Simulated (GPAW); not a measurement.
# ZrPRu (P-62m) in GPAW: equation of state with LDA

Aim: the equation of state of ZrPRu with LDA.

Everything below comes from runs of GPAW 26.7.0. Logs are shortened: lines on timing, memory, paths and dates and some standing lists are left out, and cuts for length are marked. The log counts tension as positive stress, the text compression.

### Step 1. The crystal as given

The structure is hexagonal, space group P-62m (No. 189). The conventional cell has a = 6.454 Å, b = 6.454 Å, c = 3.801 Å, α = 90.00°, β = 90.00°, γ = 120.00°. Ru (site symmetry m2m) is surrounded by 4 P at 2.47 to 2.49 Å and 2 Ru at 2.73 Å. Around Zr (site symmetry m2m) lie 5 P at 2.68 to 2.72 Å and 6 Ru at 2.90 to 3.01 Å. Around P (site symmetry -62m) lie 6 Ru at 2.47 Å and 3 Zr at 2.68 Å. Around P (site symmetry -6) lie 3 Ru at 2.49 Å and 6 Zr at 2.72 Å.

The cell is a database's computed one.

### Step 2. Equation of state, LDA

Input file run.py:

```python
from ase import Atoms
from ase.eos import EquationOfState
from ase.io import Trajectory
from ase.units import GPa
from gpaw import GPAW, PW

atoms = Atoms(['Ru', 'Ru', 'Ru', 'Zr', 'Zr', 'Zr', 'P', 'P', 'P'],
              cell=[[6.4543810399, 0.0, 0.0],
                    [-3.22719052, 5.5896579463, 0.0],
                    [0.0, 0.0, 3.80104855]],
              scaled_positions=[[0.0, 0.24439269, 0.5],
                                [0.24439269, 0.0, 0.5],
                                [0.75560731, 0.75560731, 0.5],
                                [0.0, 0.58407478, 0.0],
                                [0.58407478, 0.0, 0.0],
                                [0.41592522, 0.41592522, 0.0],
                                [0.0, 0.0, 0.0],
                                [0.3333333333, 0.6666666667, 0.5],
                                [0.6666666667, 0.3333333333, 0.5]],
              pbc=True)

traj = Trajectory('eos.traj', 'w')
volumes, energies = [], []
for x in [0.94, 0.96, 0.98, 1.0, 1.02, 1.04, 1.06]:
    a = atoms.copy()
    a.set_cell(atoms.cell * x**(1 / 3), scale_atoms=True)
    calc = GPAW(mode=PW(600),
                xc='LDA',
                kpts={'size': (3, 3, 5), 'gamma': True},
                occupations={'name': 'fermi-dirac', 'width': 0.05},
                nbands=84,
                convergence={'density': 1e-05, 'energy': 1e-05},
                maxiter=150,
                txt=f'eos-{x:.2f}.txt')
    a.calc = calc
    energies.append(a.get_potential_energy(force_consistent=True))
    volumes.append(a.get_volume())
    p = -a.get_stress()[:3].mean() / GPa
    calc.write(f'eos-{x:.2f}.gpw')
    traj.write(a)
    print(f'{x:.2f} {volumes[-1]:10.4f} A^3 {energies[-1]:14.6f} eV {p:9.3f} GPa', flush=True)

v0, e0, B = EquationOfState(volumes, energies, eos='birchmurnaghan').fit()
print(f'V0 = {v0:.4f} A^3, E0 = {e0:.6f} eV, B0 = {B / GPa:.2f} GPa')
```

Potentials or basis: the program's PAW data sets (release 1.2.1) made for this functional, pw.

The run is started by

```bash
> OMP_NUM_THREADS=1 python run.py
```

The program printed:

```text
__  _  _
 | _ |_)|_||  |
 |__||  | ||/\| - 26.7.0

Input parameters:
  mode=PW(ecut=600.0),
  convergence={'density': 1e-05, 'energy': 1e-05},
  kpts=MonkhorstPack(size=(3, 3, 5), gamma=True),
  maxiter=150,
  nbands=84,
  occupations=Occupations(name='fermi-dirac', width=0.05),
  xc=XC(name='LDA')

Diagonalizing LCAO Hamiltonian
Converting LCAO to pw mode

              P     Ru
          Ru        P
         Zr    Ru
                Zr
            P       Zr

Atoms  # Å, Bohr magnetons
|   | symbol |         x |        y |        z |    initial magnetic moments |
|---|--------|-----------|----------|----------|-----------------------------|
| 0 |     Ru | -0.772601 | 1.338185 | 1.861727 | ( 0.0000,  0.0000,  0.0000) |
| 1 |     Ru |  1.545203 | 0.000000 | 1.861727 | ( 0.0000,  0.0000,  0.0000) |
| 2 |     Ru |  2.388710 | 4.137367 | 1.861727 | ( 0.0000,  0.0000,  0.0000) |
| 3 |     Zr | -1.846442 | 3.198131 | 0.000000 | ( 0.0000,  0.0000,  0.0000) |
| 4 |     Zr |  3.692884 | 0.000000 | 0.000000 | ( 0.0000,  0.0000,  0.0000) |
| 5 |     Zr |  1.314869 | 2.277420 | 0.000000 | ( 0.0000,  0.0000,  0.0000) |
| 6 |      P |  0.000000 | 0.000000 | 0.000000 | ( 0.0000,  0.0000,  0.0000) |
| 7 |      P | -0.000000 | 3.650368 | 1.861727 | ( 0.0000,  0.0000,  0.0000) |
| 8 |      P |  3.161311 | 1.825184 | 1.861727 | ( 0.0000,  0.0000,  0.0000) |

Unit cell  # Å
| periodic |         x |        y |        z |  lengths |     angles |
|----------|-----------|----------|----------|----------|------------|
|      yes |  6.322622 | 0.000000 | 0.000000 | 6.322622 |  90.000000 |
|      yes | -3.161311 | 5.475551 | 0.000000 | 6.322622 |  90.000000 |
|      yes |  0.000000 | 0.000000 | 3.723454 | 3.723454 | 120.000000 |

Number of symmetries: 12
Symmetry operations  # r_c * U_cc + t_c -> r_c
|    | kind |            matrix            |
|----|------|------------------------------|
|  0 |  E   |  1, 0, 0,  0, 1, 0,  0, 0, 1 |
|  1 |  σ   |  1, 0, 0,  0, 1, 0,  0, 0,-1 |
|  2 |  σ   |  1, 0, 0, -1,-1, 0,  0, 0, 1 |
|  3 |  C2  |  1, 0, 0, -1,-1, 0,  0, 0,-1 |
|  4 |  σ   |  0, 1, 0,  1, 0, 0,  0, 0, 1 |
|  5 |  C2  |  0, 1, 0,  1, 0, 0,  0, 0,-1 |
|  6 |  C3  |  0, 1, 0, -1,-1, 0,  0, 0, 1 |
|  7 |  S3  |  0, 1, 0, -1,-1, 0,  0, 0,-1 |
|  8 |  C3  | -1,-1, 0,  1, 0, 0,  0, 0, 1 |
|  9 |  S3  | -1,-1, 0,  1, 0, 0,  0, 0,-1 |
| 10 |  σ   | -1,-1, 0,  0, 1, 0,  0, 0, 1 |
| 11 |  C2  | -1,-1, 0,  0, 1, 0,  0, 0,-1 |

BZ-sampling:
  Number of BZ points: 45
  Number of IBZ points: 9

  Monkhorst-Pack size: [3, 3, 5]
  Monkhorst-Pack shift: [0, 0, 0]

K-points  # in reciprocal-cell coordinates
|   |                                coordinates |     weight |
|---|--------------------------------------------|------------|
| 0 | (  0.00000000,   0.00000000,   0.00000000) | 0.02222222 |
| 1 | (  0.00000000,   0.00000000,   0.20000000) | 0.04444444 |
| 2 | (  0.00000000,   0.00000000,   0.40000000) | 0.04444444 |
| 3 | (  0.33333333,   0.00000000,   0.00000000) | 0.13333333 |
| 4 | (  0.33333333,   0.00000000,   0.20000000) | 0.26666667 |
| 5 | (  0.33333333,   0.00000000,   0.40000000) | 0.26666667 |
| 6 | (  0.33333333,   0.33333333,   0.00000000) | 0.04444444 |
| 7 | (  0.33333333,   0.33333333,   0.20000000) | 0.08888889 |
| 8 | (  0.33333333,   0.33333333,   0.40000000) | 0.08888889 |

Plane wave coefficients: 4347
Cutoff: 600.0 eV

Spin-components: 1 (collinear spins)
Bands:           84
Projectors:      51
Spin-degeneracy: 2
Datatype:        complex128

Parallelization:
  kpt:    1
  domain: 1
  band:   1

Density:
  Valence electrons: 99.0
  Components: 1
  Grid points: [36 36 24]
  Charge: 0.0  # |e|

Potential:
  Grid points: [36 36 24]

species:
  Ru:
    name:    Ruthenium
    Z:       44.0
    valence: 16
    core:    28
    charge:  0.0  # [|e|]
    compensation charges:
      type: gauss
      rc: 0.39  # [Å]
      lmax: 2
    cutoffs:
      filter: 2.16  # [Å]
      core: 1.30  # [Å]
    projectors
    | kind |    occ | energy [eV] | rcut [Å] |
    |------|--------|-------------|----------|
    |   4s |  2.000 |     -76.385 |    1.281 |
    |   5s |  1.000 |      -4.507 |    1.281 |
    |   4p |  6.000 |     -46.536 |    1.286 |
    |   5p |  0.000 |      -1.033 |    1.286 |
    |   4d |  7.000 |      -5.402 |    1.254 |
    |    d |        |      21.810 |    1.254 |

    Using partial waves for Ru as LCAO basis

  Zr:
    name:    Zirconium
    Z:       40.0
    valence: 12
    core:    28
    charge:  0.0  # [|e|]
    compensation charges:
      type: gauss
      rc: 0.40  # [Å]
      lmax: 2
    cutoffs:
      filter: 2.39  # [Å]
      core: 1.59  # [Å]
    projectors
    | kind |    occ | energy [eV] | rcut [Å] |
    |------|--------|-------------|----------|
    |   4s |  2.000 |     -54.491 |    1.323 |
    |   5s |  2.000 |      -4.587 |    1.323 |
    |   4p |  6.000 |     -32.510 |    1.334 |
    |   5p |  0.000 |      -1.548 |    1.334 |
    |   4d |  2.000 |      -3.736 |    1.244 |
    |    d |        |      23.475 |    1.244 |

    Using partial waves for Zr as LCAO basis

  P:
    name:    Phosphorus
    Z:       15.0
    valence: 5
    core:    10
    charge:  0.0  # [|e|]
    compensation charges:
      type: gauss
      rc: 0.30  # [Å]
      lmax: 2
    cutoffs:
      filter: 1.69  # [Å]
      core: 1.81  # [Å]
    projectors
    | kind |    occ | energy [eV] | rcut [Å] |
    |------|--------|-------------|----------|
    |   3s |  2.000 |     -14.015 |    0.953 |
    |   3p |  3.000 |      -5.596 |    0.953 |
    |    s |        |      13.197 |    0.953 |
    |    p |        |      21.615 |    0.953 |
    |    d |        |       0.000 |    0.953 |

    Using partial waves for P as LCAO basis

Reference energy: -690547.750375  # eV

eigensolver:
  PPCG
  Converge bands: occupied
  niter=2

density mixing:
  MSR1-Mixer
  Pratt-step length: 0.05
  Maximum mixing coefficient: 0.75
  Old densities: 10
  SVD Regularization: 0.005
  Good broyden scale: 1.0
  Trust region scale: 1.0
  Backstep threshold: 4.0
  History deletion threshold: 6.0
  Fourier metric: weight=20.0, sigma=0.015

occupation numbers:
  Fermi-Dirac:
    width: 0.0500  # eV

poisson solver:
  ecut: 4800.0  # eV

xc functional:
  name: None

convergence criteria:
[... 6 lines left out ...]
|iter     | |      energy | eigst |  dens |
|---------|-|-------------|-------|-------|
|iter:   1| |  -89.414425 | +0.75 |       |
|iter:   2| |  -88.990916 | -0.70 | -1.18 |
|iter:   3| |  -86.754958 | -0.98 | -1.22 |
|iter:   4| |  -86.537804 | -2.09 | -1.69 |
|iter:   5| |  -86.518083 | -2.47 | -1.92 |
|iter:   6| |  -86.505257 | -3.13 | -2.23 |
|iter:   7| |  -86.505479 | -3.97 | -2.65 |
|iter:   8| |  -86.505398c| -4.75 | -3.21 |
|iter:   9| |  -86.505356c| -5.92 | -3.74 |
|iter:  10| |  -86.505362c| -7.05 | -4.24 |
|iter:  11| |  -86.505362c| -7.60c| -5.12c|

Converged in 11 steps
Energy contributions relative to reference atoms: (reference = -690547.750375)

Energy contributions:
  Kinetic:          63.678894
  Coulomb:         -62.625985
  Zero:              0.078987
  External:          0.000000
  Xc:              -87.610554
  Entropy:          -0.053406
  Spinorbit:         0.000000
  ----------------------------
  Free energy:     -86.532065
  Extrapolated:    -86.505362

dipole moment: (-31.088995, -53.847719, -50.792247)  # |e|*Ang

Fermi level: 12.945
Eigenvalues  # (at kpt = [0.000, 0.000, 0.000])
| band index |      eig [eV] | occ [0-2] |
|------------|---------------|-----------|
|          0 |       -59.574 |     2.000 |
|        ... |               |           |
|         41 |        10.566 |     2.000 |
|         42 |        10.566 |     2.000 |
|         43 |        10.707 |     2.000 |
|         44 |        10.802 |     2.000 |
|         45 |        10.802 |     2.000 |
|         46 |        12.401 |     2.000 |
[... 8 lines left out ...]
|         55 |        14.483 |     0.000 |
|         56 |        15.299 |     0.000 |
|        ... |               |           |
|         83 |        27.142 |     0.000 |

No gap
No difference between direct/indirect transitions

Stress tensor  # eV/Ang^3
|         x |         y |         z |
|-----------|-----------|-----------|
| -0.032966 | -0.000000 |  0.000000 |
| -0.000000 | -0.032966 |  0.000000 |
|  0.000000 |  0.000000 | -0.031728 |

# Writing to eos-0.94.gpw (mode='')
```

It took 10 min on 1 thread of Arm Neoverse V2, shared host; peak memory 0.52 GiB.

What came out:

- Equilibrium volume: 14.63 Å³/atom
- Bulk modulus at fixed shape and positions: 240 GPa
- Pressure derivative of the bulk modulus: 4.5

Energy against volume, from the lowest point:
```tsv
volume (Å³/atom)	energy (meV/atom)
14.323	5.17
14.628	0.00
14.932	4.33
15.237	17.21
15.542	37.65
15.847	64.84
16.151	98.05
```

Caveat: the k mesh is coarse (spacing up to 0.37 Å⁻¹), so the values aren't converged; the cell was scaled at fixed shape and fractional positions, which overstates the stiffness of a crystal with free parameters, most of all of layers and chains.
